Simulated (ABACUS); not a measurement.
SiC (Moissanite 3C):

```
Si C
1.0
     0.00000    2.17900    2.17900
     2.17900    0.00000    2.17900
     2.17900    2.17900    0.00000
Si C
1 1
Direct
  0.00000 0.00000 0.00000
  0.75000 0.75000 0.75000
```

Program: ABACUS 3.10.1. Alike in all runs: task single point; no spin polarisation; cell as given; smearing fermi-dirac 0.05 eV.

Task: Order these runs on this cell by their pressure, lowest first.
A. level TPSS; potentials or basis SG15 ONCV 1.2 PBE, plane waves; k mesh 6 × 6 × 6; cutoff (eV) 1293; SCF threshold on the density 1e-08; eigensolver dav
B. level SCAN; potentials or basis SG15 ONCV 1.2 PBE, DZP LCAO (the cutoffs set its grid); k mesh 7 × 7 × 7; cutoff (eV) 1361; SCF threshold on the density 1e-07; eigensolver genelpa
C. level revPBE; potentials or basis SPMS ONCV 1.0 PBE, plane waves; k mesh 8 × 8 × 8; cutoff (eV) 1116; SCF threshold on the density 1e-08; eigensolver dav

Result: A (2.2 GPa), C (3.9 GPa), B (5.7 GPa).

Caveats: the potentials were made for another functional, which shifts forces and pressure; the atomic orbitals were generated for these runs and aren't a published set (some runs); the basis of atomic orbitals isn't converged, which shifts pressures, moduli and gaps (some runs).

Wall times with 2 atoms in the input: revPBE band structure, 5.7 s on 4 MPI ranks of Intel Xeon Platinum 8259CL (Skylake/Cascade Lake); SCAN band structure, 11 s on 4 MPI ranks of Intel Xeon Platinum 8488C (Sapphire Rapids); TPSS band structure, 19 s on 4 MPI ranks of Intel Xeon Platinum 8259CL (Skylake/Cascade Lake). Each time covers all that its run computed. The hosts were shared with other jobs.
